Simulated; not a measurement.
NaBi:

```
Bi Na
1.0
     3.40520    0.00000    0.00000
     0.00000    3.40520    0.00000
     0.00000    0.00000    4.86714
Bi Na
1 1
Direct
  0.00000 0.00000 0.00000
  0.50000 0.50000 0.50000
```

The cell is a database's computed one.

Base run:

| Property | Result |
| --- | --- |
| Program | unnamed code |
| Functional | PBE |
| Potentials or basis | all-electron LAPW, scalar-relativistic |
| Cutoff | 163 eV (chosen from the basis error) |
| Basis error allowed | 0.001 eV/atom |
| k mesh | 8 × 8 × 6 |
| Occupations | gaussian, width 0.011 eV |
| Spin | no spin polarisation |

Its results: band gap on the k mesh none (metal or under the smearing width); pressure 0.9 GPa.

**Question.** The run is repeated on the same cell with these changes: functional from PBE to LDA; occupations from gaussian, width 0.011 eV to gaussian, width 0.1 eV. What comes out?

**Answer.** Band gap on the k mesh none (metal or under the smearing width); pressure -2.0 GPa.

Caveats: spin-orbit coupling is left out, which moves the levels of the heavy elements.

Wall times with 2 atoms in the input: LDA single point, 11 s; PBE single point, 14 s. They ran on one thread of Arm Neoverse V2. The times give a sense of scale, and aren't a controlled comparison. The hosts were shared, and the program was a development build.
